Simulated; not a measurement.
# GaSb (F-43m), rigid cleavage

These are results of an electronic-structure code, DFT PBE, scalar-relativistic, plane waves, PAW, not measurements. The runs took a 420 eV cutoff, a Γ-centred 16×16×6 mesh and Gaussian smearing (0.15 eV). No spin polarisation. Energies are free energies at this smearing, counted from the undisturbed cell; pressure is positive in compression.

The undisturbed cell (relaxed at this level):

```yaml
crystal:
  lattice:
    - [3.10692, -3.10692, 0.00000]
    - [3.10692, 0.00000, -3.10692]
    - [6.21384, 6.21384, 6.21384]
  atoms:
    - { symbol: Ga, position: [0.00000, 0.00000, 0.79170] }
    - { symbol: Ga, position: [0.33333, 0.33333, 0.45837] }
    - { symbol: Ga, position: [0.66667, 0.66667, 0.12503] }
    - { symbol: Sb, position: [0.66667, 0.66667, 0.87503] }
    - { symbol: Sb, position: [0.00000, 0.00000, 0.54170] }
    - { symbol: Sb, position: [0.33333, 0.33333, 0.20837] }
```

The cut lies on the cell's a–b face, a (1 -1 1) plane (indices in the standard cell, whose axes needn't be the Cartesian ones shown) of area 16.72 Å², between layers 2.69 Å apart. Vector c is lengthened by d along the normal with the atoms' Cartesian places fixed: one unrelaxed cut a cell. The cell is metallic on the mesh throughout.

| d (Å) | energy (J/m²) | traction dE/dd (GPa) |
| --- | --- | --- |
| -0.30 | 0.32 | -26.0 |
| 0.00 | 0.00 | 0.0 |
| 0.25 | ? | ? |
| 0.50 | 0.33 | 9.6 |
| 1.00 | 0.79 | 8.0 |
| 1.50 | 1.11 | 4.9 |
| 2.00 | ? | ? |
| 3.00 | 1.41 | 0.5 |
| 4.50 | 1.44 | 0.1 |
| 6.00 | ? | 0.0 |

(1) Give the withheld values.

## Answers

(1) energy (J/m²) at d (Å) = 0.25: 0.11; traction dE/dd (GPa) at d (Å) = 0.25: 7.5; energy (J/m²) at d (Å) = 2.00: 1.29; traction dE/dd (GPa) at d (Å) = 2.00: 2.5; energy (J/m²) at d (Å) = 6.00: 1.45.

Cost: 10 runs of about 19 core-minutes in all, on Intel Xeon Platinum 8488C (Sapphire Rapids) (shared hosts).